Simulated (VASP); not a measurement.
Here is a VASP 6.6.1 calculation.

File INCAR:

```
SYSTEM = AlPt
  ALGO = Normal
  EDIFF = 1E-6
  EDIFFG = -0.01
  ENCUT = 600
  GGA = PE
  IBRION = 2
  ISIF = 3
  ISMEAR = -1
  LASPH = .TRUE.
  LCHARG = .FALSE.
  LREAL = .FALSE.
  LWAVE = .FALSE.
  NELM = 60
  NSW = 40
  PREC = Accurate
  PSTRESS = 20
  SIGMA = 0.05
```

Contents of KPOINTS:

```
k-points
0
G
  5 5 5
  0 0 0
```

File POSCAR:

```
AlPt
1.0
    4.8789320700      0.0000000000      0.0000000000
    0.0000000000      4.8789320700      0.0000000000
    0.0000000000      0.0000000000      4.8789320700
Pt Al
4 4
Direct
    0.8449369400      0.6550630600      0.3449369400
    0.6550630600      0.3449369400      0.8449369400
    0.3449369400      0.8449369400      0.6550630600
    0.1550630600      0.1550630600      0.1550630600
    0.1559679000      0.3440321000      0.6559679000
    0.3440321000      0.6559679000      0.1559679000
    0.6559679000      0.1559679000      0.3440321000
    0.8440321000      0.8440321000      0.8440321000
```

Potentials or basis: VASP PAW PBE potentials, release 64 (Pt, Al).

The run is started by

```console
$ cat potpaw_PBE.64/Pt/POTCAR potpaw_PBE.64/Al/POTCAR > POTCAR
$ mpirun -np 1 vasp_std > vasp.out
```

Question: What does it give for the relaxed volume?

Answer: 14.69 Å³/atom.

Question: Predict the band gap on the k mesh.

Answer: None (metal or under the smearing width).

Step by step:
```
step  energy change (eV)  largest force (eV/Å)  pressure (GPa)  volume (Å³)
   1              0.0000                0.0250            4.37       116.14
   2             -0.0296                0.0126           -1.58       119.78
   3             -0.0273                0.0102            2.00       117.52
   4             -0.0276                0.0099            1.95       117.55
```

Caveat: the cell is relaxed towards a set pressure, so the enthalpy falls and the energy may rise. The run has no spin-orbit coupling, so splittings on Pt are missing.

Time and hardware: the PBE cell relaxation behind this (8 atoms in its input) took 4.8 min of wall time on one MPI rank of AMD EPYC 7571. The host was shared with other jobs.
